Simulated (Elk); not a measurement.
Cd: interstitial charge against volume per atom

All results are calculated (Elk 11.2.3 patched). All-electron APW+lo DFT of a crystal at fixed atoms; charges and moments inside the muffin-tin spheres and between them, moments signed along the start.

Cell of the first row (space group R-3m, No. 166):
```
Cd
1.0
      1.5752     0.9094     2.3993
     -1.5752     0.9094     2.3993
      0.0000    -1.8189     2.3993
Cd
1
Direct
  0.00000 0.00000 0.00000
```

Settings of every row: method all-electron APW+lo; functional PBE; relativity scalar; k mesh 11x11x11; filling fermi-dirac; smearing width 0.0544 eV; radius times cutoff 8; density cutoff 16 1/bohr; wave l max 10; potential l max 7; inner l max 3; radial mesh scale 2; empty states per atom 8; radial step 4; loop limit 120; point nuclei yes; added local orbitals none.

Atom:
```csv
element,start moment (sign of the seed field),sphere radius (Å)
Cd,0,1.3759
```

Limits: the cell comes from a prototype or a list of computed structures and needn't be the stable phase.

```csv
row,volume per atom (Å³),interstitial charge (electrons)
1,20.623,1.317124
2,21.062,1.335539
3,21.281,1.344248
4,21.5,1.352577
5,21.72,1.360573
6,21.939,?
7,22.158,1.375687
8,22.378,1.382826
9,22.817,1.396171
10,23.255,1.408525
```

Question: what interstitial charge should row 6 give?

Worked fit of interstitial charge. Take t = volume per atom − 22, in Å³. The shown rows have t = -1.377, -0.938, -0.719, -0.5, -0.28, 0.158, 0.378, 0.817, 1.255. Least squares give interstitial charge = 1.3704094 + 0.03425537 × t − 0.00316698 × t² electrons; a straight line predicts inner rows, each left out in turn, worse (root mean square 0.0015 against 0.0001 electrons). The rows lie off it by -0.000111, 0.000048, 0.000105, 0.000087, 0.000003, -0.000056, -0.000079, -0.000111, 0.000113 (root mean square 8.7e-05 electrons), a smooth pattern that one more power would take up: the form is only approximate. The withheld row has t = -0.061, so the fit gives 1.3704094 + 0.03425537 × (-0.061) − 0.00316698 × (-0.061)² = 1.368308 electrons.

The calculation gave 1.368272 electrons. The fit lies 0.000036 electrons (0.039 % of the column's range) above it; its largest miss of a shown row is 0.000113 electrons.

Cost: 10 timed runs behind this took 18 to 31 s of wall time each (median 19 s), on one thread of Arm Neoverse N1 or Intel Xeon Platinum 8488C (Sapphire Rapids). Launch command: `OMP_NUM_THREADS=1 elk`. The hosts were shared with other jobs, which can slow a run.
